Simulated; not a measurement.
Here is a calculation.

File input.yaml:

```yaml
crystal:
  lattice:
    - [2.81470904, 0.0, 0.0]
    - [0.0, 2.81470904, 0.0]
    - [0.0, 0.0, 3.86576424]
  atoms:
    - { symbol: Pd, position: [0.5, 0.5, 0.5] }
    - { symbol: Ti, position: [0.0, 0.0, 0.0] }
kpoints:
  mp_grid: { grid: [9, 9, 7] }
  band_path:
    path:
      - [0.0, 0.0, 0.0]
      - [0.0, 0.5, 0.0]
      - [0.5, 0.5, 0.0]
      - [0.0, 0.0, 0.0]
      - [0.0, 0.0, 0.5]
      - [0.0, 0.5, 0.5]
      - [0.5, 0.5, 0.5]
      - [0.0, 0.0, 0.5]
    npoints: 8
scf:
  occupations: { method: fermi_dirac, width: 0.05 }
hamiltonian:
  xc: pbesol
  pseudopotentials: { kind: all_electron, lapw: { basis_error: 0.001 } }
output:
  forces: true
  stress: true
  eigenvalues: true
```

Potentials or basis: all-electron LAPW, scalar-relativistic.

Command:

```console
$ dft run input.yaml --threads 1 --pin off --max-ram 3072MiB --backend cpu --events-out ev --progress --plain --runs-dir out
```

Problem. Predict the band gap along the path.

Solution. None (metal or under the smearing width).

Problem. Estimate the pressure.

Solution. -4.0 GPa.

Levels at the corners of the path, in eV from the Fermi level:
```csv
point,band 16,band 17,band 18,band 19,band 20,band 21,band 22,band 23,band 24
Γ,-5.17,-2.90,-2.90,-1.83,-0.47,0.64,2.73,2.73,3.01
X,-3.97,-2.87,-2.71,-2.38,-0.83,-0.50,1.21,1.38,2.18
M,-4.83,-4.77,-0.87,0.46,2.31,2.31,2.51,2.51,2.58
Γ,-5.17,-2.90,-2.90,-1.83,-0.47,0.64,2.73,2.73,3.01
Z,-4.23,-2.62,-2.62,-2.62,-1.77,-1.09,1.05,1.70,1.70
R,-3.17,-3.16,-2.85,-0.04,0.08,0.24,0.49,2.20,2.73
A,-4.20,-2.39,-2.21,-1.07,-1.07,-0.87,2.04,3.85,8.47
Z,-4.23,-2.62,-2.62,-2.62,-1.77,-1.09,1.05,1.70,1.70
```

Run time: the PBEsol band structure behind this (2 atoms in its input) took 26 s on one thread of Intel Xeon at 2.7 GHz, with a peak memory of 0.38 GiB. The host was shared with other jobs. The program was a development build.
